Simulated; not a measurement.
# MnPt (P4/mmm): notebook

The runs below take MnPt through band structure, with PBEsol, RPBE.

Everything below comes from runs of the program. Logs are shortened: lines on timing, memory, paths and dates and some standing lists are left out, and cuts for length are marked.

### 1 The crystal as given

It takes space group P4/mmm (No. 123, tetragonal). Conventional cell: a = 2.830 Å, b = 2.830 Å, c = 3.660 Å, α = 90.00°, β = 90.00°, γ = 90.00°. Pt (site symmetry 4/mmm) is surrounded by 8 Mn at 2.71 Å and 4 Pt at 2.83 Å. Around Mn (site symmetry 4/mmm) lie 8 Pt at 2.71 Å and 4 Mn at 2.83 Å.

### 2 Band structure, PBEsol, non-collinear spin, ferromagnetic start, spin-orbit coupling

Input file input.yaml:

```yaml
crystal:
  lattice:
    - [2.83, 0.0, 0.0]
    - [0.0, 2.83, 0.0]
    - [0.0, 0.0, 3.66]
  atoms:
    - { symbol: Pt, position: [0.5, 0.5, 0.5] }
    - { symbol: Mn, position: [0.0, 0.0, 0.0], spin: 4.0, spin_axis: [4.0, 0.0, 0.0] }
hamiltonian:
  xc: pbesol
  pseudopotentials: { kind: paw_fr }
magnetization:
  noncollinear: true
  spin_orbit: true
kpoints:
  mp_grid: { grid: [7, 7, 5] }
  band_path:
    path:
      - [[0.0, 0.0, 0.0], [0.0, 0.5, 0.0], [0.5, 0.5, 0.0], [0.0, 0.0, 0.0], [0.0, 0.0, 0.5], [0.0, 0.5, 0.5], [0.5, 0.5, 0.5], [0.0, 0.0, 0.5]]
      - [[0.0, 0.5, 0.0], [0.0, 0.5, 0.5]]
      - [[0.5, 0.5, 0.0], [0.5, 0.5, 0.5]]
    npoints: 14
scf:
  occupations: { method: fermi_dirac, width: 0.05 }
  n_extra_bands: 6
output:
  forces: true
  stress: true
  eigenvalues: true
  fatbands: true
  write_density: true
  write_potential: true
  elf: true
  volumetric_format: npy
```

Potentials or basis: built-in PAW.

The run is started by

```bash
dft run input.yaml --threads 2 --pin off --max-ram 5632MiB --backend cpu --events-out ev --progress --plain --runs-dir out
```

Standard output:

```text
Warning: output.stress: scf.convergence.dr2_threshold = 1e-7 eV (the SCF's general default) is looser than the 2e-10 eV advised for a printed stress (1e-10 eV for each atom of the cell: 2). What an SCF threshold leaves in a stress goes as its square root, and in the free energy as the threshold itself, and one threshold admits the most on a small cell: of the crystals measured, under no hybrid functional and no lock of the moments, on runs that ended without the residual-converged pass, on stresses that held no estimate of that error, the worst erred by over 100 MPa in a component at 1e-7 eV an atom and by under 5 at 1e-10. Set scf.convergence.dr2_threshold to 2e-10 eV or tighter. The threshold is an SCF's pass mark: one that does not reach it within its budget of iterations ends unconverged, or closes short of it on a stop that the run arms, and scf.convergence.dr2_threshold's page says what that costs each kind of run
Warning: RAYON_NUM_THREADS=2 ignored (pool sized by the plan → 2); use --threads N
scf.n_extra_bands = 6 over 33 filled bands (N_el = 33.0): the run solves 39 bands
Engine: dft, x86_64-unknown-linux-gnu
Pseudopotentials: kind: paw_fr
Pseudopotential: Pt, paw_fr, valence charge 18, recommended cutoff 420 eV (normal), Pt.paw#standard-fr
Pseudopotential: Mn, paw_fr, valence charge 15, recommended cutoff 420 eV (normal), Mn.paw#standard-fr
Functional definition: PBEsol
  exchange = pbesol_x
  correlation = pbesol_c
Crystal: 2 atoms, lattice volume = 29.313 Å³
Basis set: ecut = 420 eV, 545 PW (Γ), exchange–correlation on 40×40×50 points (8 copies of the dense FFT grid, shifted against one another)
Bands: 39, of which v1, the nominal top of the filled ones, is band 33 counted from 1 (32 counted from 0)
Symmetry: 4 space group operations + 4 with time reversal
Magnetic group: BNS 47.252 (UNI 350), of the structure as read, at distance tolerance 3.1e-5 Å
k-points: 48 of 245 (time reversal used)
Projection manifold: j_resolved (fully-relativistic pseudo-atomic orbitals)
Non-local potential: Pt, projectors of the file, l = 0: 3, l = 1: 4, l = 2: 4, l = 3: 2
Non-local potential: Mn, projectors of the file, l = 0: 3, l = 1: 4, l = 2: 6, l = 3: 2
PAW form: soft (Blöchl's): semilocal exchange-correlation on the pseudo side does not see the compensation charge
PAW frozen core: Pt, regenerated for the run's functional, and the local potential with it (the file was generated under x = pbe(κ = 0.804, μ = 0.2195149727645171), c = pbe(β = 0.06672455060314922))
PAW frozen core: Mn, regenerated for the run's functional, and the local potential with it (the file was generated under x = pbe(κ = 0.804, μ = 0.2195149727645171), c = pbe(β = 0.06672455060314922))
PAW one-centre angular grid: Pt, 590 points (default); XC on 64 Gauss nodes
PAW one-centre angular grid: Mn, 590 points (default); XC on 64 Gauss nodes
Initial density: superposition of atomic densities (chi_scale 0.1, normalization cell)
Starting moments: Σ|m| = 4 μB on 1 of 2 sites
Initial wavefunctions: pseudopotential atomic-orbital guess
Functional: x = pbesol(κ = 0.804, μ = 0.12345679012345678), c = pbesol(β = 0.046)
SCF iter   1: F=—  HF=-16288.613124 eV  |F-HF|=—  |Δ(HF+E_count)|=         —  Δρ=1.97e-1  dr2=1.85e1  dr2_m=9.29e-1  ethr=3.10e-3  |M|=2.95e0 ∫|m|=3.04e0 μB  |m|>n=0.0e0 m-floor=0.0e0 τ_xc=0.0e0 mc-row=0.0e0  β_m=0.30  ⟨swp⟩=7.5  Hψ=8574  notcnv=0
preconditioner: auto → none  [metal: Δε(μ)=0.013 eV  Ē_g=4.702 eV  σ=0.050 eV  W_gap=0.07  n_scr=6 (ndim 8)  ℏωp=28.3 eV  f_vac=0.000  D(μ)=3.32/eV (n_scr^D=40)  sad-step TF]
[... 15 lines left out ...]
NSCF: frozen V_eff on 129 k-points
SCF converged after 13 iterations
Magnetization: |M| = 4.0702 μB,  M = (+4.0702, -0.0000, -0.0000) μB
Absolute magnetization: 4.1554 μB (∫|m|, with the PAW one-centre terms)
  site 0: m = (+0.3293, +0.0000, +0.0000) μB, |m| = 0.3293 μB  (R = 1.12 Å)
  site 1: m = (+3.6541, -0.0000, -0.0000) μB, |m| = 3.6541 μB  (R = 1.12 Å)
Free energy (F): -16287.087928 eV
Harris-Foulkes:  -16287.087928 eV  (|F-HF|=6.90e-9)
Internal energy: -16287.074227 eV  (E = F + TS)
E sigma→0 (E₀):  -16287.081077 eV
Entropy (-TS):   -0.013702 eV (-6.851 meV/atom)
Fermi energy:    19.227954 eV
--- Per-component energies (eV) ---
  E_band       = -380.547514
  E_kinetic    = 938.662398
  E_local      = -3337.552744  (includes V_loc(G=0)·N_el)
  E_nonlocal   = 438.540611
  E_hartree    = 1307.003454
  E_xc         = -372.492133
  E_vxc        = -446.568214  (∫ρ·V_xc dr)
  E_paw        = -10615.152898  (= ΣΔE_a)
  E_vpaw       = -587.641245  (= ΣTr[D̂ρ^β])
  E_aug_tail   = 0.000140  (compensation charges beyond the density's cutoff)
  E_ewald      = -4646.545741
  E_core_change = 0.462685  (= ΣΔE_core)
  E_smearing   = -0.013702  (= −TS)
  E_closure    = 0.000000  (closes the sum)
  Σ components = -16287.087928   (vs F -16287.087928, Δ=0.00e0)
--- Forces (eV/Å), atoms counted from 1 ---
  atom   1  Pt     0.00000000     0.00000000     0.00000000
  atom   2  Mn     0.00000000     0.00000000     0.00000000
  max |Σ_I F_I| component: 0.00e0 eV/Å
--- Stress (GPa, compression-positive) ---
       -3.319472       0.000000       0.000000
        0.000000      -3.519021       0.000000
        0.000000      -0.000000      -8.652883
  P = ⅓ Tr σ = -5.1638 GPa (-51.638 kbar)
--- Band table (eV; the first three rows and the last of 48) ---
  k-point 0: bands = ["-79.1362", "-78.9259", "-61.4113", "-57.4594", "-44.3906", "-44.3172", "-30.7684", "-30.3424", "-29.8837", "-29.3668", "-29.3098", "-29.2021", "-29.1646", "-26.6916", "-26.2616", "-25.9485", "9.8976", "10.2818", "13.1434", "13.2919", "13.7902", "13.7969", "15.9065", "15.9760", "16.5392", "16.8700", "16.9702", "17.4112", "18.0161", "18.2816", "18.8070", "19.2818", "19.3073", "19.7705", "20.9224", "21.7517", "21.8966", "21.9146", "21.9810"]
  k-point 1: bands = ["-79.1361", "-78.9259", "-61.4113", "-57.4594", "-44.3908", "-44.3174", "-30.7676", "-30.3410", "-29.8685", "-29.3872", "-29.3104", "-29.2025", "-29.1639", "-26.6955", "-26.2630", "-25.9532", "10.4124", "10.7766", "13.3512", "13.4627", "13.9027", "13.9934", "16.0579", "16.1491", "16.3577", "16.9471", "16.9681", "17.5337", "17.8337", "18.2856", "18.5426", "18.8134", "18.9220", "19.5048", "20.0168", "20.0812", "21.2707", "21.4179", "21.4616"]
  k-point 2: bands = ["-79.1360", "-78.9258", "-61.4113", "-57.4594", "-44.3910", "-44.3177", "-30.7664", "-30.3388", "-29.8406", "-29.4234", "-29.3113", "-29.2031", "-29.1628", "-26.7018", "-26.2654", "-25.9605", "11.6213", "11.8678", "13.6596", "13.8187", "14.0913", "14.4471", "15.8790", "16.2898", "16.4137", "17.0536", "17.0693", "17.4864", "17.5543", "17.6024", "17.8618", "17.8801", "17.9766", "18.4811", "18.5270", "19.0579", "20.7045", "20.7385", "20.8452"]
  k-point 47: bands = ["-79.1203", "-78.9100", "-61.3932", "-57.4391", "-44.4419", "-44.3696", "-30.8021", "-30.4274", "-29.8751", "-29.5254", "-29.4843", "-29.3721", "-29.2549", "-26.7387", "-26.3651", "-26.0028", "13.6037", "13.8357", "14.2542", "14.2959", "14.8724", "14.9303", "15.3047", "16.1011", "16.2138", "16.7862", "17.6724", "17.8317", "18.0757", "18.2288", "18.3502", "18.8510", "19.0751", "19.9700", "21.3642", "22.1673", "23.2348", "24.5614", "25.4310"]
```

rho_z.tsv:

```text
# z_ang	rho[e/angstrom^3]	m_x[e/angstrom^3]	m_y[e/angstrom^3]	m_z[e/angstrom^3]	m_norm[e/angstrom^3]
# format = dft-planar-average/11
# lattice	2.830000000	0.000000000	0.000000000
# lattice	0.000000000	2.830000000	0.000000000
# lattice	0.000000000	0.000000000	3.660000000
# sites	2
# site	78	1.415000000	1.415000000	1.830000000
# site	25	0.000000000	0.000000000	0.000000000
0.000000	2.162456e0	5.781722e-1	6.505213e-21	8.811104e-22	5.805365e-1
0.146400	1.941686e0	5.069306e-1	3.361027e-20	8.890458e-20	5.093835e-1
0.292800	1.422785e0	3.528184e-1	2.276825e-20	-2.059984e-20	3.554886e-1
0.439200	8.943114e-1	2.111920e-1	1.626303e-20	-1.040834e-19	2.140034e-1
0.585600	5.465367e-1	1.175717e-1	3.089976e-20	-7.155734e-20	1.203704e-1
0.732000	3.986654e-1	6.349058e-2	4.079311e-20	-2.211772e-19	6.525667e-2
[... 17 lines left out ...]
3.367200	1.422785e0	3.528184e-1	4.011548e-20	1.127570e-19	3.554886e-1
3.513600	1.941686e0	5.069306e-1	4.553649e-20	-3.415237e-20	5.093835e-1
```

Run time: 19 s. Hardware: 2 threads of Intel Xeon Platinum 8488C (Sapphire Rapids), shared host; peak memory 0.59 GiB.

Results:

```
Free energy            : -16287.0879 eV
Pressure               : -5.2 GPa
Band gap on the k mesh : none (metal or under the smearing width)
Net moment             : 4.07 μB per cell
Absolute moment        : 4.16 μB per cell
```

Stress tensor (GPa, compression positive):
```
-3.32  0.00  0.00
 0.00 -3.52  0.00
 0.00  0.00 -8.65
```

Levels at the corners of the path, in eV from the Fermi level:
| point | band 30 | band 31 | band 32 | band 33 | band 34 | band 35 | band 36 | band 37 |
| --- | --- | --- | --- | --- | --- | --- | --- | --- |
| Γ | -0.95 | -0.42 | 0.05 | 0.08 | 0.54 | 1.69 | 2.52 | 2.67 |
| X | -1.57 | -1.56 | -1.40 | -0.21 | 0.13 | 0.30 | 1.28 | 1.45 |
| M | 0.38 | 0.60 | 0.69 | 0.69 | 1.51 | 1.70 | 1.70 | 2.76 |
| Γ | -0.95 | -0.42 | 0.05 | 0.08 | 0.54 | 1.69 | 2.52 | 2.67 |
| Z | -1.76 | -1.74 | -1.63 | -1.27 | -0.86 | -0.69 | -0.25 | 1.37 |
| R | -0.69 | -0.34 | -0.30 | -0.29 | -0.02 | 0.11 | 0.78 | 1.07 |
| A | -0.83 | -0.78 | -0.73 | 0.15 | 0.51 | 2.08 | 3.12 | 6.17 |
| Z | -1.76 | -1.74 | -1.63 | -1.27 | -0.86 | -0.69 | -0.25 | 1.37 |
| X | -1.57 | -1.56 | -1.40 | -0.21 | 0.13 | 0.30 | 1.28 | 1.45 |
| R | -0.69 | -0.34 | -0.30 | -0.29 | -0.02 | 0.11 | 0.78 | 1.07 |
| M | 0.38 | 0.60 | 0.69 | 0.69 | 1.51 | 1.70 | 1.70 | 2.76 |
| A | -0.83 | -0.78 | -0.73 | 0.15 | 0.51 | 2.08 | 3.12 | 6.17 |

Moments on the atoms (μB; x, y, z):
```
Pt  0.33 0.00 0.00
Mn  3.43 0.00 0.00
```

Caveat: the PAW data sets come from PBE, with cores solved anew for the run's functional, which leaves a small shift of forces and pressure; the thresholds are loose for stress.

(Part 1 of 2 ends here.)
